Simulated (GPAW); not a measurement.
Here is a GPAW 26.7.0 calculation.

The input run.py:

```python
from ase.eos import EquationOfState
from ase.io import Trajectory, read
from ase.units import GPa
from gpaw import GPAW, PW

atoms = read('TePb.cif')

traj = Trajectory('eos.traj', 'w')
volumes, energies = [], []
for x in [0.94, 0.96, 0.98, 1.0, 1.02, 1.04, 1.06]:
    a = atoms.copy()
    a.set_cell(atoms.cell * x**(1 / 3), scale_atoms=True)
    calc = GPAW(mode=PW(600),
                xc='revPBE',
                kpts={'size': (6, 6, 6), 'gamma': True},
                occupations={'name': 'fermi-dirac', 'width': 0.05},
                nbands=19,
                convergence={'density': 1e-05, 'energy': 1e-05},
                maxiter=150,
                txt=f'eos-{x:.2f}.txt')
    a.calc = calc
    energies.append(a.get_potential_energy(force_consistent=True))
    volumes.append(a.get_volume())
    p = -a.get_stress()[:3].mean() / GPa
    calc.write(f'eos-{x:.2f}.gpw')
    traj.write(a)
    print(f'{x:.2f} {volumes[-1]:10.4f} A^3 {energies[-1]:14.6f} eV {p:9.3f} GPa', flush=True)

v0, e0, B = EquationOfState(volumes, energies, eos='birchmurnaghan').fit()
print(f'V0 = {v0:.4f} A^3, E0 = {e0:.6f} eV, B0 = {B / GPa:.2f} GPa')
```

Contents of TePb.cif:

```cif
data_TePb
_cell_length_a 4.56932402
_cell_length_b 4.56932402
_cell_length_c 4.56932402
_cell_angle_alpha 60.00000000
_cell_angle_beta 60.00000000
_cell_angle_gamma 60.00000000
_space_group_name_H-M_alt 'P1'
_space_group_name_Hall 'P 1'
_space_group_IT_number 1
loop_
_space_group_symop_operation_xyz
'x,y,z'
loop_
_atom_site_label
_atom_site_type_symbol
_atom_site_symmetry_multiplicity
_atom_site_Wyckoff_symbol
_atom_site_fract_x
_atom_site_fract_y
_atom_site_fract_z
_atom_site_occupancy
Pb1 Pb 1 a 0.0000000000 0.0000000000 0.0000000000 1
Te1 Te 1 a 0.5000000000 0.5000000000 0.5000000000 1
```

Potentials or basis: the program's PAW data sets (release 1.2.1) made for this functional, pw.

Command:

```bash
$ OMP_NUM_THREADS=1 python run.py
```

Task: Estimate the bulk modulus.

Result: 35 GPa (rough).

Task: What does it give for the equilibrium volume?

Result: 36.22 Å³/atom (rough: see the caveat).

Energy against volume, from the lowest point:
| volume (Å³/atom) | energy (meV/atom) |
| --- | --- |
| 31.706 | 78.85 |
| 32.380 | 54.66 |
| 33.055 | 35.50 |
| 33.730 | 20.90 |
| 34.404 | 10.37 |
| 35.079 | 3.53 |
| 35.753 | 0.00 |

Caveat: the minimum lies near or beyond the end of the volumes run. Spin-orbit coupling is left out, which matters for the levels of Pb, Te.

Timing: the revPBE equation of state behind this (2 atoms in its input) needed 1.7 min (wall time) on one thread of Arm Neoverse V1. The host was shared with other jobs.
